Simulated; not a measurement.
P2O3 — ¹⁷O NMR of the central transition

Cell: a computed structure from the Materials Project (it need not be an observed phase), atoms as given.

Space group P2_1/m (No. 11); a = 6.6612, b = 8.4871, c = 7.1844 Å, β = 108.35°.

| site | Wyckoff | site symmetry | x | y | z |
| --- | --- | --- | --- | --- | --- |
| P1 | 4f | 1 | 0.7485 | 0.9249 | 0.8653 |
| P5 | 2e | m | 0.6385 | 0.2500 | 0.3592 |
| P7 | 2e | m | 0.2604 | 0.2500 | 0.4957 |
| O9 | 2e | m | 0.1812 | 0.2500 | 0.0298 |
| O11 | 4f | 1 | 0.8113 | 0.9008 | 0.6602 |
| O15 | 4f | 1 | 0.4865 | 0.9007 | 0.7776 |
| O17 | 2e | m | 0.4788 | 0.7500 | 0.4674 |

One atom of each set is listed.

Level of theory: DFT, PBE, plane waves and PAW, scalar-relativistic, 420 eV cutoff, Γ-centred 4×3×4 k-points, Fermi–Dirac smearing 0.02 eV.

¹⁷O has I = 5/2 and Q = -25.58 mb (Pyykkö 2018); at 35.2 T its Larmor frequency is ν₀ = 203.3 MHz. Only the quadrupole interaction is simulated: positions count from each site's isotropic chemical shift, and J coupling is left out, as are shift anisotropy and dipolar coupling, which fast spinning averages.

(1) Simulate the second-order pattern (fast magic-angle spinning, Gaussian broadening 0.2 kHz) of site O17 (2 P at 1.67 Å, angle 126°).

Answers

(1) The calculation gives C_Q = -7.12 MHz and η = 0.50, so ν_Q = 1.07 MHz and the centre of gravity lies at -7.97 ppm (-1.62 kHz).

```
offset (kHz)  height
      -4.103       0
      -3.995       1
      -3.887       5
      -3.779       8
      -3.671       9
      -3.563       9
      -3.455      10
      -3.347      10
      -3.239      11
      -3.130      16
      -3.022      25
      -2.914      31
      -2.806      34
      -2.698      36
      -2.590      39
      -2.482      42
      -2.374      48
      -2.266      64
      -2.158      93
      -2.050     100
      -1.942      85
      -1.834      77
      -1.726      73
      -1.618      73
      -1.510      75
      -1.402      82
      -1.294      93
      -1.186      98
      -1.077      85
      -0.969      72
      -0.861      64
      -0.753      58
      -0.645      54
      -0.537      51
      -0.429      48
      -0.321      45
      -0.213      36
      -0.105      16
       0.003       3
       0.111       0
```

At O17 V_zz runs parallel to the line that joins its two neighbours (within 1°).

Cost: a run of the calculation behind this (20 atoms in its input) took 24 s (wall time) on one thread of AMD EPYC 9R45 (Zen 5). Launch command: `dft run input.yaml --threads 1 --pin off --max-ram 2560MiB --backend cpu --events-out ev --progress --plain --runs-dir out`. The host was shared, and the program was a development build.
